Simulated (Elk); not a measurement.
## How settings move the results for ScRu

```
Sc Ru
1.0
     3.19853    0.00000    0.00000
     0.00000    3.19853    0.00000
     0.00000    0.00000    3.19853
Sc Ru
1 1
Direct
  0.50000 0.50000 0.50000
  0.00000 0.00000 0.00000
```

Atoms are numbered in the order listed.

Structure from Materials Project entry mp-30867 (possibly hypothetical), not relaxed further.

Spin polarisation is left out, and whether a magnetic state lies lower isn't shown here.

Sphere radii of the base run: Sc 2.31, Ru 2.51 bohr.

Computed with DFT, PBE, all-electron APW+lo, Dirac cores, scalar-relativistic bands (Elk 11.2.3 with local patches).

The runs use a Γ-centred 9×9×9 k mesh, Fermi–Dirac smearing of 0.0272 eV, R·Kmax = 8 on the mean sphere radius, lmax = 10, no spin polarisation; no run of a second program bears this one out, and levels, gaps and moments can depend on Elk's basis and start. One setting is then changed at a time. Where lmaxapw falls under 7, lmaxo is cut to it too; an energy that falls with a smaller angular cutoff is a truncation error, not a better state.

| lmaxapw | free energy less the base's (meV/atom) | Sc1 1s below the Fermi level (eV) | charge in the sphere of Sc1 (e) | loops | basis size at Γ |
| --- | --- | --- | --- | --- | --- |
| 10 (base) | 0.0 | 4389.67 | 19.130 | 19 | 183 |
| 4 | ? | 4389.69 | 19.130 | 19 | 183 |
| 5 | ? | 4389.67 | 19.131 | 19 | 183 |
| 12 | 0.2 | 4389.67 | 19.130 | 19 | 183 |

Problem. Fill in "free energy less the base's (meV/atom)" for the row "4".

Solution. -214.

Problem. What belongs in the row "5", column "free energy less the base's (meV/atom)"?

Solution. -60.5.

Cost: 4 timed runs behind this (inputs of 2 atoms) took 19 to 60 s of wall time each, on one thread (processor not recorded). Launch command of the longest: `OMP_NUM_THREADS=1 elk`.
